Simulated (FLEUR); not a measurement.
# MgSi (Cmcm) in FLEUR: notebook

One crystal, MgSi, is run at these levels: r2SCAN; tasks: band structure, equation of state.

Everything below comes from runs of FLEUR MaX-R8.1 (later development tree). Logs are shortened: lines on timing, memory, paths and dates and some standing lists are left out, and cuts for length are marked.

**1. The structure**

Symmetry: Cmcm, No. 63, orthorhombic system. Conventional cell: a = 3.005 Å, b = 10.852 Å, c = 4.340 Å, α = 90.00°, β = 90.00°, γ = 90.00°. Around Si (site symmetry m2m) lie 4 Si at 2.66 to 3.01 Å and 7 Mg at 2.83 to 3.00 Å. Mg (site symmetry m2m) is surrounded by 7 Si at 2.83 to 3.00 Å and 6 Mg at 3.01 to 3.18 Å.

The cell comes from a database or a generator and needn't be the stable form of this composition.

**2. Band structure, r2SCAN**

The input, inp.xml:

```xml
<?xml version="1.0" encoding="UTF-8" standalone="no"?>
<fleurInput fleurInputVersion="0.39">
   <comment>
      MgSi                                                                                                
   </comment>
   <calculationSetup>
      <cutoffs Kmax="4.21" Gmax="13.0" GmaxXC="13.0" numbands="0"/>
      <scfLoop itmax="80" minDistance="0.0001" maxIterBroyd="30" imix="Anderson" alpha="0.05" precondParam="0.0" spinf="2.0" sdNocoIR="T"/>
      <coreElectrons ctail="F" frcor="F" kcrel="0" coretail_lmax="0"/>
      <xcFunctional name="LibXC" relativisticCorrections="F">
         <LibXCName exchange="mgga_x_r2scan" correlation="mgga_c_r2scan"/>
         <AuxGGA exchange="117" correlation="130"/>
      </xcFunctional>
      <magnetism jspins="1"/>
      <soc l_soc="F" theta="0.0" phi="0.0" spav="F"/>
      <expertModes spex="0" secvar="F"/>
      <geometryOptimization l_f="F" forcealpha="1.0" forcemix="BFGS" epsdisp="0.00001" epsforce="0.00001"/>
      <ldaU l_linMix="F" mixParam="0.05" spinf="1.0"/>
   </calculationSetup>
   <cell>
      <bzIntegration valenceElectrons="44.0" mode="hist" fermiSmearingEnergy="0.00183747">
         <kPointListSelection listName="default-1"/>
         <!-- k-points included here -->
         <xi:include xmlns:xi="http://www.w3.org/2001/XInclude" href="kpts.xml"> </xi:include>
      </bzIntegration>
[... 35 lines left out ...]
         <lo type="HELO" l="1" n="3" eDeriv="0"/>
         <lo type="HELO" l="1" n="3" eDeriv="1"/>
         <lo type="SCLO" l="2" n="3" eDeriv="2"/>
         <lo type="SCLO" l="3" n="4" eDeriv="2"/>
      </species>
   </atomSpecies>
   <atomGroups>
      <atomGroup species="Silicon (Si)">
         <relPos label="                   1">-.4293620000 .4293620000 -1.000/4.000</relPos>
         <relPos label="                   2">.4293620000 -.4293620000 1.000/4.000</relPos>
         <force calculate="T" relaxXYZ="TTT"/>
      </atomGroup>
      <atomGroup species="Magnesium (Mg)">
         <relPos label="                   3">.1683810000 -.1683810000 1.000/4.000</relPos>
         <relPos label="                   4">-.1683810000 .1683810000 -1.000/4.000</relPos>
         <force calculate="T" relaxXYZ="TTT"/>
      </atomGroup>
   </atomGroups>
   <output dos="F" band="F" slice="F">
      <checks vchk="F" cdinf="F"/>
      <bandDOS minEnergy="-.5*Htr" maxEnergy="0.5*Htr" sigma="0.015" storeEVData="T"/>
      <vacuumDOS vacdos="F" integ="F" star="F" nstars="0" locx1="0.0" locy1="0.0" locx2="0.0" locy2="0.0" nstm="0" tworkf="0.0"/>
      <unfoldingBand unfoldBand="F" supercellX="1" supercellY="1" supercellZ="1"/>
      <plotting iplot="0" polar="F">
         <plot TwoD="T" vec1="  1.0  0.0  0.0" vec2="  0.0  1.0  0.0" vec3="  0.0  0.0  1.0" zero="  0.0  0.0  0.0" file="plot"/>
      </plotting>
      <chargeDensitySlicing numkpt="0" minEigenval="0.0" maxEigenval="0.0" nnne="0" pallst="F"/>
      <specialOutput eonly="F"/>
      <moessbauerParams electricFieldGradient="T" isomerShift="T" coreHyperfine="T" valenceHyperfine="T"/>
      <magneticCircularDichroism mcd="F" energyLo="-10.0" energyUp="0.0"/>
   </output>
  <!-- We include the file relax.xml here to enable relaxations (see documentation) -->
  <xi:include xmlns:xi="http://www.w3.org/2001/XInclude" href="relax.xml"> <xi:fallback/> </xi:include>
</fleurInput>
```

The input, crystal.txt:

```
MgSi
&input cartesian=F /
1.5025120000  -5.4260160000  0.0000000000
1.5025120000  5.4260160000  0.0000000000
0.0000000000  0.0000000000  4.3401780000
1.8897261246
1.0 1.0 1.0

4
14 0.5706380000  0.4293620000  0.7500000000
14 0.4293620000  0.5706380000  0.2500000000
12 0.1683810000  0.8316190000  0.2500000000
12 0.8316190000  0.1683810000  0.7500000000

&kpt div1=9 div2=9 div3=6 gamma=T /
```

The input, inp.xml (bands):

```
<?xml version="1.0" encoding="UTF-8" standalone="no"?>
<fleurInput fleurInputVersion="0.39">
   <comment>
      MgSi                                                                                                
   </comment>
   <calculationSetup>
      <cutoffs Kmax="4.21" Gmax="13.0" GmaxXC="13.0" numbands="0"/>
      <scfLoop itmax="80" minDistance="0.0001" maxIterBroyd="30" imix="Anderson" alpha="0.05" precondParam="0.0" spinf="2.0" sdNocoIR="T"/>
      <coreElectrons ctail="F" frcor="F" kcrel="0" coretail_lmax="0"/>
      <xcFunctional name="LibXC" relativisticCorrections="F">
         <LibXCName exchange="mgga_x_r2scan" correlation="mgga_c_r2scan"/>
         <AuxGGA exchange="117" correlation="130"/>
      </xcFunctional>
      <magnetism jspins="1"/>
      <soc l_soc="F" theta="0.0" phi="0.0" spav="F"/>
      <expertModes spex="0" secvar="F"/>
      <geometryOptimization l_f="F" forcealpha="1.0" forcemix="BFGS" epsdisp="0.00001" epsforce="0.00001"/>
      <ldaU l_linMix="F" mixParam="0.05" spinf="1.0"/>
   </calculationSetup>
   <cell>
      <bzIntegration valenceElectrons="44.0" mode="hist" fermiSmearingEnergy="0.00183747">
         <kPointListSelection listName="path-1"/>
         <!-- k-points included here -->
         <xi:include xmlns:xi="http://www.w3.org/2001/XInclude" href="kpts.xml"> </xi:include>
      </bzIntegration>
[... 35 lines left out ...]
         <lo type="HELO" l="1" n="3" eDeriv="0"/>
         <lo type="HELO" l="1" n="3" eDeriv="1"/>
         <lo type="SCLO" l="2" n="3" eDeriv="2"/>
         <lo type="SCLO" l="3" n="4" eDeriv="2"/>
      </species>
   </atomSpecies>
   <atomGroups>
      <atomGroup species="Silicon (Si)">
         <relPos label="                   1">-.4293620000 .4293620000 -1.000/4.000</relPos>
         <relPos label="                   2">.4293620000 -.4293620000 1.000/4.000</relPos>
         <force calculate="T" relaxXYZ="TTT"/>
      </atomGroup>
      <atomGroup species="Magnesium (Mg)">
         <relPos label="                   3">.1683810000 -.1683810000 1.000/4.000</relPos>
         <relPos label="                   4">-.1683810000 .1683810000 -1.000/4.000</relPos>
         <force calculate="T" relaxXYZ="TTT"/>
      </atomGroup>
   </atomGroups>
   <output dos="F" band="T" slice="F">
      <checks vchk="F" cdinf="F"/>
      <bandDOS minEnergy="-.5*Htr" maxEnergy="0.5*Htr" sigma="0.015" storeEVData="T"/>
      <vacuumDOS vacdos="F" integ="F" star="F" nstars="0" locx1="0.0" locy1="0.0" locx2="0.0" locy2="0.0" nstm="0" tworkf="0.0"/>
      <unfoldingBand unfoldBand="F" supercellX="1" supercellY="1" supercellZ="1"/>
      <plotting iplot="0" polar="F">
         <plot TwoD="T" vec1="  1.0  0.0  0.0" vec2="  0.0  1.0  0.0" vec3="  0.0  0.0  1.0" zero="  0.0  0.0  0.0" file="plot"/>
      </plotting>
      <chargeDensitySlicing numkpt="0" minEigenval="0.0" maxEigenval="0.0" nnne="0" pallst="F"/>
      <specialOutput eonly="F"/>
      <moessbauerParams electricFieldGradient="T" isomerShift="T" coreHyperfine="T" valenceHyperfine="T"/>
      <magneticCircularDichroism mcd="F" energyLo="-10.0" energyUp="0.0"/>
   </output>
  <!-- We include the file relax.xml here to enable relaxations (see documentation) -->
  <xi:include xmlns:xi="http://www.w3.org/2001/XInclude" href="relax.xml"> <xi:fallback/> </xi:include>
</fleurInput>
```

Potentials or basis: all-electron, FLAPW.

Command:

```bash
$ inpgen -f crystal.txt -profile fastHighL
$ # inp.xml edited to the form shown
$ fleur_MPI
$ fleur_MPI   # second run, on inp.xml (bands)
```

The log of the run:

```text
Welcome to FLEUR        (www.flapw.de)
      MaX-Release 8.1          (www.max-centre.eu)
 func_ids         498         497         498         497
 MetaGGA potential functional detected - V_tau will be computed
 Auxiliary Potential for radial basis: exchange=         117  correlation=         130
The functional 'Re-regularized SCAN exchange by Furness et al' is an exchange functional, it belongs to the 'MGGA' family and is defined in the reference(s):
[1] J. W. Furness, A. D. Kaplan, J. Ning, J. P. Perdew, and J. Sun.,  J. Phys. Chem. Lett. 11, 8208-8215 (2020)
[2] J. W. Furness, A. D. Kaplan, J. Ning, J. P. Perdew, and J. Sun.,  J. Phys. Chem. Lett. 11, 9248-9248 (2020)
The functional 'Re-regularized SCAN correlation by Furness et al' is a correlation functional, it belongs to the 'MGGA' family and is defined in the reference(s):
[1] J. W. Furness, A. D. Kaplan, J. Ning, J. P. Perdew, and J. Sun.,  J. Phys. Chem. Lett. 11, 8208-8215 (2020)
[2] J. W. Furness, A. D. Kaplan, J. Ning, J. P. Perdew, and J. Sun.,  J. Phys. Chem. Lett. 11, 9248-9248 (2020)
 Using same functional for VXC and EXC

 ========== k-point set info ==========
 Selected k-point list: default-1
 k-point list type: mesh
 9 x 9 x 6
 Number of k points: 100

 ------------Calculation Setup---------------------------
 Number of MPI-tasks      :            1
 Number of PE/node        :            1
 Number of OMP-threads    :            1
 Most efficient MPI parallelization for:
           1           2           4           5          10          20          25          50         100
 Additional eigenvalue parallelization possible
 Number of basis functions:          758
 Approximate size of matrices (H+S) per k-point:         0.009 GB
 --------------------------------------------------------
The functional 'Hammer, Hansen, and Norskov' is an exchange functional, it belongs to the 'GGA' family and is defined in the reference(s):
[... 6 lines left out ...]
 Reset of history
 Reset of history
 Iteration:     1   Distance:      11.74683678 me/bohr^3
The functional 'Hammer, Hansen, and Norskov' is an exchange functional, it belongs to the 'GGA' family and is defined in the reference(s):
[1] B. Hammer, L. B. Hansen, and J. K. Nørskov.,  Phys. Rev. B 59, 7413 (1999)
The functional 'Perdew, Burke & Ernzerhof' is a correlation functional, it belongs to the 'GGA' family and is defined in the reference(s):
[1] J. P. Perdew, K. Burke, and M. Ernzerhof.,  Phys. Rev. Lett. 77, 3865 (1996)
[2] J. P. Perdew, K. Burke, and M. Ernzerhof.,  Phys. Rev. Lett. 78, 1396 (1997)
 Using same functional for VXC and EXC
 Iteration:     2   Distance:      11.32152818 me/bohr^3
The functional 'Hammer, Hansen, and Norskov' is an exchange functional, it belongs to the 'GGA' family and is defined in the reference(s):
[1] B. Hammer, L. B. Hansen, and J. K. Nørskov.,  Phys. Rev. B 59, 7413 (1999)
The functional 'Perdew, Burke & Ernzerhof' is a correlation functional, it belongs to the 'GGA' family and is defined in the reference(s):
[1] J. P. Perdew, K. Burke, and M. Ernzerhof.,  Phys. Rev. Lett. 77, 3865 (1996)
[2] J. P. Perdew, K. Burke, and M. Ernzerhof.,  Phys. Rev. Lett. 78, 1396 (1997)
 Using same functional for VXC and EXC
 Iteration:     3   Distance:      10.67030513 me/bohr^3
The functional 'Hammer, Hansen, and Norskov' is an exchange functional, it belongs to the 'GGA' family and is defined in the reference(s):
[1] B. Hammer, L. B. Hansen, and J. K. Nørskov.,  Phys. Rev. B 59, 7413 (1999)
The functional 'Perdew, Burke & Ernzerhof' is a correlation functional, it belongs to the 'GGA' family and is defined in the reference(s):
[1] J. P. Perdew, K. Burke, and M. Ernzerhof.,  Phys. Rev. Lett. 77, 3865 (1996)
[2] J. P. Perdew, K. Burke, and M. Ernzerhof.,  Phys. Rev. Lett. 78, 1396 (1997)
 Using same functional for VXC and EXC
 Iteration:     4   Distance:       3.49430954 me/bohr^3
The functional 'Hammer, Hansen, and Norskov' is an exchange functional, it belongs to the 'GGA' family and is defined in the reference(s):
[1] B. Hammer, L. B. Hansen, and J. K. Nørskov.,  Phys. Rev. B 59, 7413 (1999)
The functional 'Perdew, Burke & Ernzerhof' is a correlation functional, it belongs to the 'GGA' family and is defined in the reference(s):
[1] J. P. Perdew, K. Burke, and M. Ernzerhof.,  Phys. Rev. Lett. 77, 3865 (1996)
[2] J. P. Perdew, K. Burke, and M. Ernzerhof.,  Phys. Rev. Lett. 78, 1396 (1997)
 Using same functional for VXC and EXC
 Iteration:     5   Distance:       1.23233050 me/bohr^3
The functional 'Hammer, Hansen, and Norskov' is an exchange functional, it belongs to the 'GGA' family and is defined in the reference(s):
[1] B. Hammer, L. B. Hansen, and J. K. Nørskov.,  Phys. Rev. B 59, 7413 (1999)
The functional 'Perdew, Burke & Ernzerhof' is a correlation functional, it belongs to the 'GGA' family and is defined in the reference(s):
[1] J. P. Perdew, K. Burke, and M. Ernzerhof.,  Phys. Rev. Lett. 77, 3865 (1996)
[2] J. P. Perdew, K. Burke, and M. Ernzerhof.,  Phys. Rev. Lett. 78, 1396 (1997)
 Using same functional for VXC and EXC
 Iteration:     6   Distance:       0.68799244 me/bohr^3
The functional 'Hammer, Hansen, and Norskov' is an exchange functional, it belongs to the 'GGA' family and is defined in the reference(s):
[1] B. Hammer, L. B. Hansen, and J. K. Nørskov.,  Phys. Rev. B 59, 7413 (1999)
The functional 'Perdew, Burke & Ernzerhof' is a correlation functional, it belongs to the 'GGA' family and is defined in the reference(s):
[1] J. P. Perdew, K. Burke, and M. Ernzerhof.,  Phys. Rev. Lett. 77, 3865 (1996)
[2] J. P. Perdew, K. Burke, and M. Ernzerhof.,  Phys. Rev. Lett. 78, 1396 (1997)
 Using same functional for VXC and EXC
[... 40 lines left out ...]
[2] J. P. Perdew, K. Burke, and M. Ernzerhof.,  Phys. Rev. Lett. 78, 1396 (1997)
 Using same functional for VXC and EXC
 Iteration:    13   Distance:       0.00125386 me/bohr^3
The functional 'Hammer, Hansen, and Norskov' is an exchange functional, it belongs to the 'GGA' family and is defined in the reference(s):
[1] B. Hammer, L. B. Hansen, and J. K. Nørskov.,  Phys. Rev. B 59, 7413 (1999)
The functional 'Perdew, Burke & Ernzerhof' is a correlation functional, it belongs to the 'GGA' family and is defined in the reference(s):
[1] J. P. Perdew, K. Burke, and M. Ernzerhof.,  Phys. Rev. Lett. 77, 3865 (1996)
[2] J. P. Perdew, K. Burke, and M. Ernzerhof.,  Phys. Rev. Lett. 78, 1396 (1997)
 Using same functional for VXC and EXC
 Iteration:    14   Distance:       0.00067391 me/bohr^3
The functional 'Hammer, Hansen, and Norskov' is an exchange functional, it belongs to the 'GGA' family and is defined in the reference(s):
[1] B. Hammer, L. B. Hansen, and J. K. Nørskov.,  Phys. Rev. B 59, 7413 (1999)
The functional 'Perdew, Burke & Ernzerhof' is a correlation functional, it belongs to the 'GGA' family and is defined in the reference(s):
[1] J. P. Perdew, K. Burke, and M. Ernzerhof.,  Phys. Rev. Lett. 77, 3865 (1996)
[2] J. P. Perdew, K. Burke, and M. Ernzerhof.,  Phys. Rev. Lett. 78, 1396 (1997)
 Using same functional for VXC and EXC
 Iteration:    15   Distance:       0.00019231 me/bohr^3
The functional 'Hammer, Hansen, and Norskov' is an exchange functional, it belongs to the 'GGA' family and is defined in the reference(s):
[1] B. Hammer, L. B. Hansen, and J. K. Nørskov.,  Phys. Rev. B 59, 7413 (1999)
The functional 'Perdew, Burke & Ernzerhof' is a correlation functional, it belongs to the 'GGA' family and is defined in the reference(s):
[1] J. P. Perdew, K. Burke, and M. Ernzerhof.,  Phys. Rev. Lett. 77, 3865 (1996)
[2] J. P. Perdew, K. Burke, and M. Ernzerhof.,  Phys. Rev. Lett. 78, 1396 (1997)
 Using same functional for VXC and EXC
 Iteration:    16   Distance:       0.00010640 me/bohr^3
The functional 'Hammer, Hansen, and Norskov' is an exchange functional, it belongs to the 'GGA' family and is defined in the reference(s):
[1] B. Hammer, L. B. Hansen, and J. K. Nørskov.,  Phys. Rev. B 59, 7413 (1999)
The functional 'Perdew, Burke & Ernzerhof' is a correlation functional, it belongs to the 'GGA' family and is defined in the reference(s):
[1] J. P. Perdew, K. Burke, and M. Ernzerhof.,  Phys. Rev. Lett. 77, 3865 (1996)
[2] J. P. Perdew, K. Burke, and M. Ernzerhof.,  Phys. Rev. Lett. 78, 1396 (1997)
 Using same functional for VXC and EXC
 Iteration:    17   Distance:       0.00002681 me/bohr^3

 ********************************************************************
 Run finished successfully
 Stop message:
   all done
 ********************************************************************
```

Run time: 6.4 min. Hardware: 1 thread of Arm Neoverse V2, shared host; peak memory 0.16 GiB.

What came out:

```
Free energy                                           : -26697.8616 eV
Band gap along the path                               : none (metal or under the smearing width)
Valence electrons inside the program's atomic spheres : Si 10.43; Mg 9.05 (radii Si 2.33, Mg 2.63 bohr)
```

Levels at the corners of the path, in eV from the Fermi level:
```
point  band 19  band 20  band 21  band 22  band 23  band 24  band 25  band 26
    Γ    -5.29    -4.18    -2.35     0.84     2.46     2.61     3.05     3.70
    X    -5.76    -2.04    -1.79    -1.06     0.20     1.79     2.35     2.88
    S    -4.94    -3.21    -1.78    -0.68     0.23     1.99     2.27     3.16
    R    -4.33    -4.33    -2.79    -2.79    -0.10    -0.10     2.95     2.95
    A    -4.22    -4.22    -3.25    -3.25     1.03     1.03     2.00     2.00
    Z    -4.48    -4.48    -2.80    -2.80     5.10     5.10     5.80     5.80
    Γ    -5.29    -4.18    -2.35     0.84     2.46     2.61     3.05     3.70
    Y    -3.84    -2.85    -1.91    -1.08     1.26     2.48     3.49     6.41
   X1    -5.76    -2.04    -1.79    -1.06     0.20     1.79     2.35     2.88
   A1    -4.22    -4.22    -3.25    -3.25     1.03     1.03     2.00     2.00
    T    -6.43    -6.43     1.91     1.91     2.71     2.71     5.00     5.00
    Y    -3.84    -2.85    -1.91    -1.08     1.26     2.48     3.49     6.41
    Z    -4.48    -4.48    -2.80    -2.80     5.10     5.10     5.80     5.80
    T    -6.43    -6.43     1.91     1.91     2.71     2.71     5.00     5.00
```

Core levels (eV from the Fermi level):
| atom | levels |
| --- | --- |
| 1 Si | 1s1/2 -1781.0 |
| 2 Si | 1s1/2 -1781.0 |
| 3 Mg | 1s1/2 -1255.9 |
| 4 Mg | 1s1/2 -1255.9 |

Caveat: the meta-GGA is that of a development version, with a GGA for the radial functions and cores and without core tails.

(Part 1 of 2 ends here.)
